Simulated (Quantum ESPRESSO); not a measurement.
# TaSeS (P3m1) in Quantum ESPRESSO: further runs

Runs on TaSeS. Level: LDA+U. Tasks: single point.

Program: Quantum ESPRESSO 7.5. These are calculated values, not measurements. Logs are shortened: lines on timing, memory, paths and dates and some standing lists are left out, and cuts for length are marked.

## (1) The crystal as given

The structure is trigonal, space group P3m1 (No. 156). The conventional cell has a = 3.433 Å, b = 3.433 Å, c = 6.400 Å, α = 90.00°, β = 90.00°, γ = 120.00°. S (site symmetry 3m) has 3 Ta at 2.49 Å as nearest neighbours. Around Se (site symmetry 3m) lie 3 Ta at 2.62 Å. Ta (site symmetry 3m) has 3 S at 2.49 Å and 3 Se at 2.62 Å as nearest neighbours.

The cell comes from a database or a generator and needn't be the stable form of this composition.

## (2) Single point, LDA+U, collinear spin, antiferromagnetic start

Input file pw.in:

```
&CONTROL
  calculation = 'scf'
  prefix = 'pwscf'
  outdir = './tmp'
  pseudo_dir = './pseudo'
  tprnfor = .true.
  tstress = .true.
  disk_io = 'nowf'
/
&SYSTEM
  ibrav = 0
  nat = 6
  ntyp = 6
  ecutwfc = 56
  ecutrho = 448
  nbnd = 37
  occupations = 'smearing'
  smearing = 'gaussian'
  degauss = 0.00367493
  nspin = 2
  starting_magnetization(1) = 0
  starting_magnetization(2) = 0
  starting_magnetization(3) = 0.0769
  starting_magnetization(4) = -0
  starting_magnetization(5) = -0
  starting_magnetization(6) = -0.0769
/
&ELECTRONS
  conv_thr = 2.4d-07
  electron_maxstep = 100
  mixing_beta = 0.7
  mixing_ndim = 20
/
ATOMIC_SPECIES
S1    32.0600 s_lda_v1.4.uspp.F.UPF
Se1   78.9710 se_lda_v1.uspp.F.UPF
Ta1  180.9479 ta_lda_v1.uspp.F.UPF
S2    32.0600 s_lda_v1.4.uspp.F.UPF
Se2   78.9710 se_lda_v1.uspp.F.UPF
Ta2  180.9479 ta_lda_v1.uspp.F.UPF
CELL_PARAMETERS angstrom
   3.4333282300    0.0000000000    0.0000000000
  -1.7166641100    2.9733494600    0.0000000000
   0.0000000000    0.0000000000   12.7999017000
ATOMIC_POSITIONS crystal
S1     0.3333333333    0.6666666667    0.1227475000
Se1    0.6666666667    0.3333333333    0.3719540000
Ta1    0.0000000000    0.0000000000    0.0052985000
S2     0.3333333333    0.6666666667    0.6227475000
Se2    0.6666666667    0.3333333333    0.8719540000
Ta2    0.0000000000    0.0000000000    0.5052985000
K_POINTS automatic
4 4 1 0 0 0
HUBBARD {ortho-atomic}
U Ta1-5d 1.0
U Ta2-5d 1.0
```

Potentials or basis: GBRV 1.5 LDA.

On the command line:

```bash
> OMP_NUM_THREADS=1 mpirun -n 2 pw.x -in pw.in > pw.out
```

pw.out:

```text
This program is part of the open-source Quantum ESPRESSO suite
     for quantum simulation of materials; please cite
[... 11 lines left out ...]
     --------------------
     sticks:   dense  smooth     PW     G-vecs:    dense   smooth      PW
     Min         642     324     93                70512    25006    3861
     Max         643     325     94                70531    25017    3874
     Sum        1285     649    187               141043    50023    7735

     Using Slab Decomposition

     bravais-lattice index     =            0
     lattice parameter (alat)  =       6.4881  a.u.
     unit-cell volume          =     881.7887 (a.u.)^3
     number of atoms/cell      =            6
     number of atomic types    =            6
     number of electrons       =        50.00
     number of Kohn-Sham states=           37
     kinetic-energy cutoff     =      56.0000  Ry
     charge density cutoff     =     448.0000  Ry
     scf convergence threshold =      2.4E-07
     mixing beta               =       0.7000
     number of iterations used =           20  plain     mixing
     Exchange-correlation= SLA  PZ   NOGX NOGC
                           (   1   1   0   0   0   0   0)
     Hubbard projectors: ortho-atomic
     Hubbard parameters of DFT+U (Dudarev formulation) in eV:
     U(Ta1-5d) =  1.0000
     U(Ta2-5d) =  1.0000

     Internal variables: lda_plus_u =T, lda_plus_u_kind = 0

     Internal variables: orbital_resolved =F, hub_pot_fix =F, apply_U = F

     celldm(1)=   6.488050  celldm(2)=   0.000000  celldm(3)=   0.000000
     celldm(4)=   0.000000  celldm(5)=   0.000000  celldm(6)=   0.000000

     crystal axes: (cart. coord. in units of alat)
               a(1) = (   1.000000   0.000000   0.000000 )
               a(2) = (  -0.500000   0.866025   0.000000 )
               a(3) = (   0.000000   0.000000   3.728132 )

     reciprocal axes: (cart. coord. in units 2 pi/alat)
               b(1) = (  1.000000  0.577350 -0.000000 )
               b(2) = (  0.000000  1.154701  0.000000 )
               b(3) = (  0.000000 -0.000000  0.268231 )

     PseudoPot. # 1 for S  read from file:
     s_lda_v1.4.uspp.F.UPF
     Pseudo is Ultrasoft + core correction, Zval =  6.0
     Generated by new atomic code, or converted to UPF format
     Using radial grid of  907 points,  6 beta functions with:
                l(1) =   0
                l(2) =   0
                l(3) =   1
                l(4) =   1
                l(5) =   2
                l(6) =   2
     Q(r) pseudized with  8 coefficients,  rinner =    1.300   1.300   1.300
                                                       1.300   1.300

     PseudoPot. # 2 for Se read from file:
     se_lda_v1.uspp.F.UPF
     Pseudo is Ultrasoft + core correction, Zval =  6.0
     Generated by new atomic code, or converted to UPF format
     Using radial grid of  877 points,  6 beta functions with:
                l(1) =   0
                l(2) =   0
                l(3) =   1
                l(4) =   1
                l(5) =   2
                l(6) =   2
     Q(r) pseudized with  8 coefficients,  rinner =    1.300   1.300   1.300
                                                       1.300   1.300

     PseudoPot. # 3 for Ta read from file:
     ta_lda_v1.uspp.F.UPF
     Pseudo is Ultrasoft + core correction, Zval = 13.0
     Generated by new atomic code, or converted to UPF format
     Using radial grid of  921 points,  7 beta functions with:
                l(1) =   0
                l(2) =   0
                l(3) =   1
                l(4) =   1
                l(5) =   2
                l(6) =   2
                l(7) =   3
     Q(r) pseudized with  6 coefficients,  rinner =    1.300   1.300   1.300
                                                       1.300   1.300   1.300
                                                       1.300

     PseudoPot. # 4 for S  read from file:
     s_lda_v1.4.uspp.F.UPF
     Pseudo is Ultrasoft + core correction, Zval =  6.0
     Generated by new atomic code, or converted to UPF format
     Using radial grid of  907 points,  6 beta functions with:
                l(1) =   0
                l(2) =   0
                l(3) =   1
                l(4) =   1
                l(5) =   2
                l(6) =   2
     Q(r) pseudized with  8 coefficients,  rinner =    1.300   1.300   1.300
                                                       1.300   1.300

     PseudoPot. # 5 for Se read from file:
     se_lda_v1.uspp.F.UPF
     Pseudo is Ultrasoft + core correction, Zval =  6.0
     Generated by new atomic code, or converted to UPF format
     Using radial grid of  877 points,  6 beta functions with:
                l(1) =   0
                l(2) =   0
                l(3) =   1
                l(4) =   1
                l(5) =   2
                l(6) =   2
     Q(r) pseudized with  8 coefficients,  rinner =    1.300   1.300   1.300
                                                       1.300   1.300

     PseudoPot. # 6 for Ta read from file:
     ta_lda_v1.uspp.F.UPF
     Pseudo is Ultrasoft + core correction, Zval = 13.0
     Generated by new atomic code, or converted to UPF format
     Using radial grid of  921 points,  7 beta functions with:
                l(1) =   0
                l(2) =   0
                l(3) =   1
                l(4) =   1
                l(5) =   2
                l(6) =   2
                l(7) =   3
     Q(r) pseudized with  6 coefficients,  rinner =    1.300   1.300   1.300
                                                       1.300   1.300   1.300
                                                       1.300

[... 128 lines left out ...]
     Starting wfcs are   42 randomized atomic wfcs

     Self-consistent Calculation

     iteration #  1     ecut=    56.00 Ry     beta= 0.70
     Davidson diagonalization with overlap
     ethr =  1.00E-02,  avg # of iterations =  4.2

     =================== HUBBARD OCCUPATIONS ===================
     ------------------------ ATOM    3 ------------------------
     Tr[ns(  3)] (up, down, total) =   1.99113  1.44626  3.43739
     Atomic magnetic moment for atom   3 =   0.54487
     SPIN  1
     eigenvalues:
       0.365  0.365  0.383  0.439  0.439
     eigenvectors (columns):
      -0.000 -0.000  1.000 -0.000 -0.000
       0.114  0.162  0.000 -0.721 -0.664
       0.162 -0.114  0.000  0.664 -0.721
       0.803 -0.563  0.000 -0.134  0.146
[... 43 lines left out ...]
     eigenvectors (columns):
      -0.000 -0.000  1.000 -0.000 -0.000
       0.114  0.162  0.000 -0.721 -0.664
       0.162 -0.114  0.000  0.664 -0.721
       0.803 -0.563  0.000 -0.134  0.146
       0.563  0.803  0.000  0.146  0.134
     occupation matrix ns (before diag.):
       0.383  0.000  0.000  0.000  0.000
       0.000  0.436  0.000 -0.000 -0.014
       0.000  0.000  0.436 -0.014  0.000
       0.000 -0.000 -0.014  0.368 -0.000
       0.000 -0.014  0.000 -0.000  0.368

     Number of occupied Hubbard levels =    6.8819

     Threshold (ethr) on eigenvalues was too large:
     Diagonalizing with lowered threshold

     Davidson diagonalization with overlap
     ethr =  5.19E-04,  avg # of iterations =  4.0

     negative rho (up, down):  9.602E-02 9.602E-02
[... 151 lines left out ...]
     iteration # 14     ecut=    56.00 Ry     beta= 0.70
     Davidson diagonalization with overlap
     ethr =  5.22E-10,  avg # of iterations =  2.0

     negative rho (up, down):  9.803E-02 9.803E-02

     Magnetic moment per site  (integrated on atomic sphere of radius R)
     atom   1 (R=0.299)  charge=  4.3495  magn= -0.0006
     atom   2 (R=0.314)  charge=  4.0806  magn=  0.0008
     atom   3 (R=0.299)  charge=  9.6078  magn=  0.0001
     atom   4 (R=0.299)  charge=  4.3494  magn=  0.0006
     atom   5 (R=0.314)  charge=  4.0807  magn= -0.0008
     atom   6 (R=0.299)  charge=  9.6078  magn= -0.0001

     End of self-consistent calculation

     =================== HUBBARD OCCUPATIONS ===================
     ------------------------ ATOM    3 ------------------------
     Tr[ns(  3)] (up, down, total) =   1.91891  1.91868  3.83759
     Atomic magnetic moment for atom   3 =   0.00023
     SPIN  1
     eigenvalues:
       0.359  0.359  0.363  0.419  0.419
     eigenvectors (columns):
      -0.000 -0.000 -1.000 -0.000  0.000
      -0.102 -0.178  0.000 -0.940  0.274
      -0.178  0.102  0.000  0.274  0.940
       0.850 -0.485 -0.000  0.057  0.197
       0.485  0.850 -0.000 -0.197  0.057
     occupation matrix ns (before diag.):
       0.363  0.000  0.000  0.000  0.000
       0.000  0.417  0.000 -0.000  0.012
[... 39 lines left out ...]
     eigenvectors (columns):
      -0.000 -0.000 -1.000 -0.000  0.000
      -0.102 -0.178  0.000 -0.940  0.274
      -0.178  0.102  0.000  0.274  0.940
       0.850 -0.485 -0.000  0.057  0.197
       0.485  0.850 -0.000 -0.197  0.057
     occupation matrix ns (before diag.):
       0.363  0.000  0.000  0.000  0.000
       0.000  0.417  0.000 -0.000  0.012
       0.000  0.000  0.417  0.012  0.000
       0.000 -0.000  0.012  0.361 -0.000
       0.000  0.012  0.000 -0.000  0.361

     Number of occupied Hubbard levels =    7.6751

 ------ SPIN UP ------------

          k = 0.0000 0.0000 0.0000 (  6255 PWs)   bands (ev):

   -59.7611 -59.7609 -26.1669 -26.1669 -26.1667 -26.1667 -26.1557 -26.1555
    -5.5336  -5.3435  -4.3244  -4.0056   2.6380   3.6003   5.7030   5.7030
     5.7202   5.7224   5.7224   7.6464   8.8288   8.8288   8.9286   8.9286
     9.1812   9.3490   9.3490   9.3636   9.3636   9.9762  12.9395  12.9395
    13.1963  13.1963  13.4591  14.4437  14.4781

          k = 0.0000 0.2887 0.0000 (  6209 PWs)   bands (ev):

   -59.7569 -59.7566 -26.2766 -26.2764 -26.1924 -26.1922 -26.1345 -26.1343
    -4.7706  -4.6067  -4.0748  -3.8608   3.6002   3.9884   4.4091   4.6236
     5.3259   5.4936   5.8413   5.8651   6.8401   7.3781   7.5755   7.6061
     8.7074   8.7665  10.4235  10.7455  10.8280  10.9855  12.4140  12.9983
    13.0309  13.1808  15.1664  15.5070  15.7823

          k = 0.0000-0.5774 0.0000 (  6250 PWs)   bands (ev):

   -59.7520 -59.7518 -26.3842 -26.3840 -26.2180 -26.2178 -26.1133 -26.1131
    -4.0271  -3.9585  -3.5033  -3.4099   2.6520   2.6911   4.1900   4.6203
     5.0494   5.0718   5.5610   5.6465   5.9997   6.9020   7.4522   7.6521
     7.9921   8.2948  11.4890  11.4892  11.9427  11.9583  12.8664  13.2080
    13.2322  13.5930  13.7124  14.3327  14.8952

          k = 0.2500 0.4330 0.0000 (  6248 PWs)   bands (ev):

   -59.7525 -59.7523 -26.3429 -26.3427 -26.2595 -26.2593 -26.1133 -26.1132
    -3.8366  -3.8339  -3.6557  -3.6550   3.5859   3.6244   4.0455   4.3295
     4.9454   5.1628   5.3143   5.5699   5.6055   5.7895   6.3838   6.5240
     9.7959   9.9520  10.0110  10.5453  11.7279  11.7337  12.2599  12.6013
    13.9654  13.9724  14.5711  15.4129  16.5714

 ------ SPIN DOWN ----------

          k = 0.0000 0.0000 0.0000 (  6255 PWs)   bands (ev):

   -59.7610 -59.7609 -26.1668 -26.1668 -26.1667 -26.1667 -26.1556 -26.1556
    -5.5336  -5.3435  -4.3244  -4.0056   2.6380   3.6003   5.7030   5.7030
     5.7202   5.7224   5.7224   7.6464   8.8289   8.8289   8.9286   8.9286
     9.1813   9.3491   9.3491   9.3637   9.3637   9.9762  12.9395  12.9395
    13.1963  13.1963  13.4591  14.4437  14.4782

          k = 0.0000 0.2887 0.0000 (  6209 PWs)   bands (ev):

   -59.7568 -59.7567 -26.2765 -26.2764 -26.1924 -26.1922 -26.1344 -26.1343
    -4.7705  -4.6067  -4.0748  -3.8608   3.6002   3.9884   4.4091   4.6236
     5.3260   5.4936   5.8414   5.8651   6.8401   7.3781   7.5755   7.6061
     8.7074   8.7665  10.4236  10.7456  10.8280  10.9855  12.4140  12.9983
    13.0309  13.1809  15.1665  15.5071  15.7823

          k = 0.0000-0.5774 0.0000 (  6250 PWs)   bands (ev):

   -59.7519 -59.7518 -26.3842 -26.3840 -26.2180 -26.2178 -26.1132 -26.1131
    -4.0271  -3.9585  -3.5033  -3.4098   2.6520   2.6912   4.1900   4.6203
     5.0494   5.0718   5.5610   5.6466   5.9997   6.9020   7.4522   7.6521
     7.9922   8.2949  11.4890  11.4893  11.9428  11.9583  12.8664  13.2080
    13.2322  13.5930  13.7125  14.3327  14.8951

          k = 0.2500 0.4330 0.0000 (  6248 PWs)   bands (ev):

   -59.7524 -59.7523 -26.3429 -26.3427 -26.2594 -26.2593 -26.1132 -26.1132
    -3.8366  -3.8339  -3.6559  -3.6549   3.5859   3.6244   4.0455   4.3295
     4.9454   5.1628   5.3143   5.5699   5.6056   5.7895   6.3838   6.5240
     9.7960   9.9520  10.0111  10.5453  11.7280  11.7338  12.2600  12.6013
    13.9654  13.9724  14.5711  15.4129  16.5273

     the Fermi energy is     8.8790 ev

!    total energy              =    -418.63397754 Ry
     estimated scf accuracy    <       0.00000004 Ry
     smearing contrib. (-TS)   =      -0.00019666 Ry
     internal energy E=F+TS    =    -418.63378088 Ry

     The total energy is F=E-TS. E is the sum of the following terms:
     one-electron contribution =    -138.90897716 Ry
     hartree contribution      =      86.65408784 Ry
     xc contribution           =    -159.39296601 Ry
     ewald contribution        =    -207.15912310 Ry
     Hubbard energy            =       0.17319755 Ry

     total magnetization       =     0.00 Bohr mag/cell
     absolute magnetization    =     0.00 Bohr mag/cell

     convergence has been achieved in  14 iterations

     negative rho (up, down):  9.803E-02 9.803E-02

     Forces acting on atoms (cartesian axes, Ry/au):

     atom    1 type  1   force =     0.00000000    0.00000000   -0.01852636
     atom    2 type  2   force =     0.00000000    0.00000000    0.02443788
     atom    3 type  3   force =     0.00000000    0.00000000   -0.00596509
     atom    4 type  4   force =     0.00000000    0.00000000   -0.01851931
     atom    5 type  5   force =     0.00000000   -0.00000000    0.02445911
     atom    6 type  6   force =     0.00000000    0.00000000   -0.00588623

     Total force =     0.044180     Total SCF correction =     0.000527

     Computing stress (Cartesian axis) and pressure

     negative rho (up, down):  9.803E-02 9.803E-02
          total   stress  (Ry/bohr**3)                   (kbar)     P=      -65.05
  -0.00045894   0.00000000   0.00000000          -67.51        0.00        0.00
   0.00000000  -0.00045894  -0.00000000            0.00      -67.51       -0.00
   0.00000000  -0.00000000  -0.00040875            0.00       -0.00      -60.13

=------------------------------------------------------------------------------=
   JOB DONE.
=------------------------------------------------------------------------------=
```

Run time: 2.1 min. Hardware: 2 MPI ranks of Arm Neoverse V1, shared host; peak memory 1.1 GiB.

What came out:

- Free energy: -5695.8054 eV
- Pressure: -6.5 GPa
- Largest force: 0.629 eV/Å
- Band gap on the k mesh: none (metal or under the smearing width)
- Net moment: 0.00 μB per cell
- Absolute moment: 0.00 μB per cell
- Valence electrons inside the program's atomic spheres: S 4.35; Se 4.08; Ta 9.61

Forces in eV/Å, atoms in the order of the input:
```
S    0.000  0.000 -0.476
Se   0.000  0.000  0.628
Ta   0.000  0.000 -0.153
S    0.000  0.000 -0.476
Se   0.000  0.000  0.629
Ta   0.000  0.000 -0.151
```

Levels at points of the mesh, in eV from the Fermi level:
Spin up:
```tsv
k point	band 22	band 23	band 24	band 25	band 26	band 27	band 28	band 29
(0.00, 0.00, 0.00)	-0.05	0.05	0.05	0.30	0.47	0.47	0.48	0.48
(0.00, -0.50, 0.00)	-1.98	-1.43	-1.23	-0.89	-0.58	2.61	2.61	3.06
```
Spin down:
```
            k point  band 23  band 24  band 25  band 26  band 27  band 28
 (0.00, 0.00, 0.00)     0.05     0.05     0.30     0.47     0.47     0.48
(0.00, -0.50, 0.00)    -1.43    -1.23    -0.89    -0.58     2.61     2.61
```

Eigenvalues of the final occupation matrices:
```
    site  spin  trace               eigenvalues
Ta1 3 5d     1   1.92  0.36 0.36 0.36 0.42 0.42
Ta1 3 5d     2   1.92  0.36 0.36 0.36 0.42 0.42
Ta2 6 5d     1   1.92  0.36 0.36 0.36 0.42 0.42
Ta2 6 5d     2   1.92  0.36 0.36 0.36 0.42 0.42
```

Caveat: the k mesh is coarse (spacing up to 0.53 Å⁻¹), so the values aren't converged.

## (3) Single point, LDA+U, collinear spin, antiferromagnetic start

Edit pw.in of step 2 so:

```diff
@@ -54,3 +54,3 @@
 HUBBARD {ortho-atomic}
-U Ta1-5d 1.0
-U Ta2-5d 1.0
+U Ta1-5d 2.0
+U Ta2-5d 2.0
```

Potentials or basis: GBRV 1.5 LDA.

On the command line:

```bash
> OMP_NUM_THREADS=1 mpirun -n 2 pw.x -in pw.in > pw.out
```

Wall time 2.1 min (2 MPI ranks of Arm Neoverse V1, shared host); peak memory 1.1 GiB.

It converged, with:

```
Free energy                                           : -5693.4529 eV
Pressure                                              : -6.1 GPa
Largest force                                         : 0.613 eV/Å
Band gap on the k mesh                                : none (metal or under the smearing width)
Net moment                                            : 0.00 μB per cell
Absolute moment                                       : 0.01 μB per cell
Valence electrons inside the program's atomic spheres : S 4.35; Se 4.09; Ta 9.60
```

Forces in eV/Å, atoms in the order of the input:
```
S    0.000  0.000 -0.450
Se   0.000  0.000  0.613
Ta   0.000  0.000 -0.163
S    0.000  0.000 -0.450
Se   0.000  0.000  0.613
Ta   0.000  0.000 -0.163
```

Stress tensor (GPa, compression positive):
```
-6.18  0.00  0.00
 0.00 -6.18  0.00
 0.00  0.00 -5.84
```

Levels at points of the mesh, in eV from the Fermi level:
Spin up:
| k point | band 21 | band 22 | band 23 | band 24 | band 25 | band 26 | band 27 | band 28 | band 29 | band 30 |
| --- | --- | --- | --- | --- | --- | --- | --- | --- | --- | --- |
| (0.00, 0.00, 0.00) | -0.06 | -0.06 | 0.04 | 0.04 | 0.34 | 0.50 | 0.50 | 0.52 | 0.52 | 1.14 |
| (0.00, -0.50, 0.00) | -2.90 | -1.99 | -1.44 | -1.24 | -0.85 | -0.55 | 2.66 | 2.66 | 3.10 | 3.11 |
Spin down:
| k point | band 21 | band 22 | band 23 | band 24 | band 25 | band 26 | band 27 | band 28 | band 29 | band 30 |
| --- | --- | --- | --- | --- | --- | --- | --- | --- | --- | --- |
| (0.00, 0.00, 0.00) | -0.06 | -0.06 | 0.04 | 0.04 | 0.34 | 0.50 | 0.50 | 0.52 | 0.52 | 1.14 |
| (0.00, -0.50, 0.00) | -2.90 | -1.99 | -1.44 | -1.24 | -0.85 | -0.55 | 2.66 | 2.66 | 3.10 | 3.11 |

Eigenvalues of the final occupation matrices:
```
    site  spin  trace               eigenvalues
Ta1 3 5d     1   1.90  0.35 0.35 0.36 0.42 0.42
Ta1 3 5d     2   1.90  0.35 0.35 0.36 0.42 0.42
Ta2 6 5d     1   1.90  0.35 0.35 0.36 0.42 0.42
Ta2 6 5d     2   1.90  0.35 0.35 0.36 0.42 0.42
```

Caveat: the k mesh is coarse (spacing up to 0.53 Å⁻¹), so the values aren't converged.

(Continued in part 2 of 2.)
